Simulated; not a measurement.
SCF settings and convergence: CdS

We look at CdS: an experimental structure (space group P6_3mc), with 4 atoms per cell. Source: COD entry 9008862; the sample's temperature and pressure aren't taken into account, and it need not be the stable phase.

```
Cd S
1.0
     4.13480    0.00000    0.00000
    -2.06740    3.58084    0.00000
     0.00000    0.00000    6.74900
Cd S
2 2
Direct
  0.33333 0.66667 0.00000
  0.66667 0.33333 0.50000
  0.33333 0.66667 0.38500
  0.66667 0.33333 0.88500
```

Numbers behind element symbols give the atom's place in this list.

All numbers below come from DFT, PBE, PAW, plane waves, scalar-relativistic (development build ahead of 0.2.0).

| Item | Value |
| --- | --- |
| Plane-wave cutoff | 420 eV |
| k-point mesh | 5×5×3 (Γ-centred) |
| Occupations | Fermi–Dirac smearing, 0.05 eV |
| Valence electrons | 52 |
| Spin | off |

The starting density is a sum of atomic densities corrected by a trained network, so it is already close to self-consistency.

Gaps of semilocal functionals run low against measured ones.

Command:
```sh
dft run input.yaml --threads 2 --pin off --max-ram 5120MiB --backend cpu --events-out ev --progress --plain --runs-dir out
```

Machine: 2 threads of Arm Neoverse V2, with other jobs on the host.

One run per row. The search for lower states is off throughout, and rows that name a mixer don't switch to direct minimisation unless they say so. “A, then B” is a new run with the settings A changed by B. Counts include iterations that the program adds to test a close or to solve more bands, and some failed runs stop two short of their limit.

| settings | iteration limit | outcome | wall time (s) | result against the default run |
| --- | --- | --- | --- | --- |
| default SCF settings | default | converged in 6 iterations | 1.2 | reference |
| cutoff 700 eV | default | converged in 6 iterations | 1.8 | free energy shifted by -1.5 meV/atom |
| unknown mixer pulay2 | default | input refused | 0.03 | YAML parse error: error: line 21 column 24: unknown variant `pulay2`, expected one of auto, anderson, broyden, msr1 [...] |
| Broyden, β 0.7, history 4, no preconditioner | 100 | converged in 6 iterations | 1.1 | the same free energy |
| Broyden, β 2.0, history 8 | 100 | input refused | 0.03 | invalid value for `scf.mixing.beta`: must be finite and in (0, 1]; got 2 |
| Broyden, β 2.0, history 8, then β lowered to 0.5 | 100 | converged in 6 iterations | 1.1 | the same free energy |
| linear mixing, β 0.05, no preconditioner | 100 | converged in 65 iterations | 5 | the same free energy |
| linear mixing, β 0.2, no preconditioner | 100 | converged in 16 iterations | 1.7 | the same free energy |
| MSR1 mixing, preconditioner none | 100 | converged in 6 iterations | 1.1 | the same free energy |
| MSR1 mixing, preconditioner Resta | 100 | converged in 6 iterations | 1.1 | the same free energy |
| density-residual threshold 1e-4 eV | default | converged in 6 iterations | 1.2 | the same free energy, the program's other tests kept it going past the loose threshold |
| cold smearing, width 0.3 eV | 100 | converged in 7 iterations | 1.3 | free energy unchanged, zero-width estimate unchanged, the program narrowed the width to 0.17 eV on its way |

With the default settings (MSR1 mixing, preconditioner Resta) the run converges, with a gap of 1.22 eV on the k-mesh. At the default threshold and band count the same state takes 6 iterations at best (“default SCF settings”) and 65 at worst (“linear mixing, β 0.05, no preconditioner”). 2 of 12 runs gave no result.
